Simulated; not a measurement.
**SnTe: the effect of functional**

Crystal: SnTe.

```
Te Sn
1.0
     0.00000    3.53743    3.53743
     3.53743    0.00000    3.53743
     3.53743    3.53743    0.00000
Te Sn
1 1
Direct
  0.25000 0.25000 0.25000
  0.00000 0.00000 0.00000
```

Measurements of this composition are mostly on another form, of space group No. 225.

The cell isn't the ideal one: volume scaled by 0.94.

Alike in all runs:

| Property | Result |
| --- | --- |
| Program | unnamed code |
| Task | single point |
| Potentials or basis | all-electron LAPW, scalar-relativistic |
| Cutoff | 200 eV (chosen from the basis error) |
| Basis error allowed | 0.001 eV/atom |
| k mesh | 7 × 7 × 7 |
| Occupations | fermi-dirac, width 0.05 eV |
| Spin | no spin polarisation |

```csv
functional,pressure (GPa)
LDA,-0.8
PBEsol,0.1
r2SCAN,?
```

Question: What does the run with functional r2SCAN give?

Answer: Pressure 1.1 GPa.

Cost: 3 timed runs behind this (inputs of 2 atoms) needed 9.7 to 15 s of wall time each, on one thread of Intel Xeon Platinum 8375C (Ice Lake). The hosts were shared with other jobs. The program was a development build.
